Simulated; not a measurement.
**Optical constants of Ti$_{2}$C**

Level of theory: DFT PBE, scalar-relativistic, plane waves, PAW. Plane waves to 420 eV; Γ-centred k mesh 18×18×18; Fermi-Dirac smearing of 0.15 eV. No spin polarisation.

The cell, relaxed at this level:
```
CELL_PARAMETERS angstrom
1.54197 0.89026 4.83883
-1.54197 0.89026 4.83883
0.00000 -1.78051 4.83883
ATOMIC_POSITIONS crystal
Ti 0.24531 0.24531 0.24531
Ti 0.75469 0.75469 0.75469
C 0.50000 0.50000 0.50000
```

In a metal these results depend on the k mesh and the smearing.

Independent-particle response (no local fields, no excitons) on a 24×24×24 mesh, broadened by 0.1 eV; the Drude term is undamped and its weight carries the smearing above, which sets much of it in a semimetal. The run couldn't bound its error over part or most of this range, so small peaks and near ties are unsure. Light polarised along y. ε₁ lacks the small share of bands above those solved.

Question: Tabulate n, κ, the reflectivity and the absorption coefficient against photon energy.

Answer:
```
E (eV) n      κ     R  α (10⁵ cm⁻¹)
   0.1  0.56  36.11  1.00          3.66
   0.4  3.53   7.57  0.82          3.07
   0.7  3.47   5.71  0.74          4.05
   1.0  3.10   4.06  0.63          4.12
   1.3  3.09   3.32  0.55          4.37
   1.6  2.67   2.92  0.51          4.73
   1.9  2.91   2.37  0.44          4.56
   2.2  2.97   2.21  0.42          4.92
   2.5  2.98   2.00  0.40          5.08
   2.8  3.11   2.01  0.41          5.70
   3.1  3.24   2.30  0.44          7.23
   3.4  2.84   2.67  0.48          9.22
   3.7  2.51   2.35  0.44          8.83
   4.0  2.47   2.39  0.44          9.68
   4.3  2.45   2.40  0.45         10.47
   4.6  2.26   2.41  0.45         11.22
   4.9  1.98   2.20  0.42         10.92
   5.2  2.06   2.00  0.38         10.54
   5.5  2.32   2.21  0.42         12.33
   5.8  2.20   2.40  0.45         14.08
   6.1  1.66   2.76  0.55         17.09
   6.4  1.37   2.55  0.55         16.53
   6.7  1.20   2.09  0.48         14.20
   7.0  1.19   2.07  0.48         14.71
   7.3  1.26   1.91  0.42         14.11
   7.6  1.32   1.85  0.40         14.26
   7.9  1.29   1.99  0.44         15.97
   8.2  1.40   2.14  0.46         17.78
   8.5  0.78   2.23  0.62         19.22
   8.8  0.72   1.83  0.54         16.31
   9.1  0.70   1.76  0.53         16.22
   9.4  0.66   1.57  0.49         14.96
```

Question: Where is the highest local maximum of ε₂ between 0.3 and 9 eV?

Answer: At 0.4 eV, where ε₂ = 53.5.

Cost: 1 run of about 7.6 core-minutes, on AMD EPYC 7R43 (Zen 3) (shared hosts).